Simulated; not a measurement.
## Zr₂AlN: competing structures

These are results of DFT PBE, scalar-relativistic, plane waves, PAW, not measurements. All cells share a 420 eV cutoff and Γ-centred k meshes spaced at most about 0.3 Å⁻¹ (about 0.25 or finer for metals, 2π included). No spin polarisation.

Formation energies are uncorrected and refer to the elements' standard structures at the same level (N₂ as a molecule).

Temperature and zero-point effects are left out. Larger cells and other orderings weren't all tried, so the list isn't exhaustive.

Invented guesses and database cells were relaxed alike, and ends that match in structure were merged. ΔE counts from the first row. Coordination counts Al or Zr atoms around N (for each partner element, those within 1.25 times its shortest distance or 1.15 times the sum of covalent radii, where it is the nearest in units of that sum or under 1.3; a plus sign parts groups by distance over the sum of covalent radii). The ends were matched against large subsets of the Crystallography Open Database and the Materials Project, so a missing match doesn't prove that a structure is unreported.

```
#                                        reached from                 type and space group  atoms  Å³/atom  coordination  ΔE (meV/atom)  gap on mesh (eV)       in databases                                                checks
1                            a Materials Project cell  MAX phase (211), P6_3/mmc (No. 194)      8     16.5           N 6              0              0.00  Materials Project  no imaginary mode at Γ (other wave vectors untested)
2  a relaxed cell, shaken at random and relaxed again                     I4/mmm (No. 139)      4     16.0         N 2+4            600              0.00           no match                                                     -
3                                         random cell                        Cmmm (No. 65)      4     20.5         N 2+2           1318              0.00           no match                                                     -
4                                         random cell                     P4/mmm (No. 123)      4     19.5           N 4           1512              0.00           no match                                                     -
5                                         random cell                     P6/mmm (No. 191)      4     19.9           N 2           1894              0.00           no match                                                     -
```

The lowest: Space group P6_3/mmc (No. 194), hexagonal, a = 3.252 Å, c = 14.421 Å. Zr has 3 N at 2.27 Å, 3 Al at 2.99 Å and 9 Zr at 3.17–3.25 Å; Al has 6 Zr at 2.99 Å and 6 Al at 3.25 Å; N has 6 Zr at 2.27 Å. Its energy over the elements is −1.10 eV/atom. Whether it is stable depends on the other phases of the system, which aren't compared here. Materials Project cells can be hypothetical, and an observed structure of this formula, if there is one, may be missing.

```cif
data_structure
_symmetry_space_group_name_H-M 'P6_3/mmc'
_symmetry_Int_Tables_number 194
_cell_length_a 3.2519
_cell_length_b 3.2519
_cell_length_c 14.4212
_cell_angle_alpha 90.000
_cell_angle_beta 90.000
_cell_angle_gamma 120.000
_cell_volume 132.07
loop_
_atom_site_label
_atom_site_type_symbol
_atom_site_symmetry_multiplicity
_atom_site_Wyckoff_symbol
_atom_site_fract_x
_atom_site_fract_y
_atom_site_fract_z
_atom_site_occupancy
Zr1 Zr 4 f 0.66667 0.33333 0.58839 1
Al1 Al 2 d 0.66667 0.33333 0.25000 1
N1 N 2 a 0.00000 0.00000 0.50000 1
```

The second: Space group I4/mmm (No. 139), tetragonal, a = 3.050 Å, c = 13.777 Å. Around Zr lie 1 N at 2.19 Å, 4 Zr at 3.05 Å, 4 Al at 3.07 Å and 4 Zr at 3.30 Å; Al is surrounded by 4 N at 2.16 Å, 4 Al at 3.05 Å and 8 Zr at 3.07 Å; N is surrounded by 4 Al at 2.16 Å and 2 Zr at 2.19 Å. Counting Al or Zr atoms around N, the first has N 6 and the second has N 2+4. Shaken at random and relaxed again, row 4 falls into row 2, 0.91 eV/atom lower, so it is a saddle point or a shallow minimum. Cells without such a test can be saddle points.

```cif
data_structure
_symmetry_space_group_name_H-M 'I4/mmm'
_symmetry_Int_Tables_number 139
_cell_length_a 3.0495
_cell_length_b 3.0495
_cell_length_c 13.7770
_cell_angle_alpha 90.000
_cell_angle_beta 90.000
_cell_angle_gamma 90.000
_cell_volume 128.12
loop_
_atom_site_label
_atom_site_type_symbol
_atom_site_symmetry_multiplicity
_atom_site_Wyckoff_symbol
_atom_site_fract_x
_atom_site_fract_y
_atom_site_fract_z
_atom_site_occupancy
Zr1 Zr 4 e 0.00000 0.00000 0.15910 1
Al1 Al 2 b 0.50000 0.50000 0.00000 1
N1 N 2 a 0.00000 0.00000 0.00000 1
```

Some candidate types were left out of the draw beforehand, so a known form may be missing.
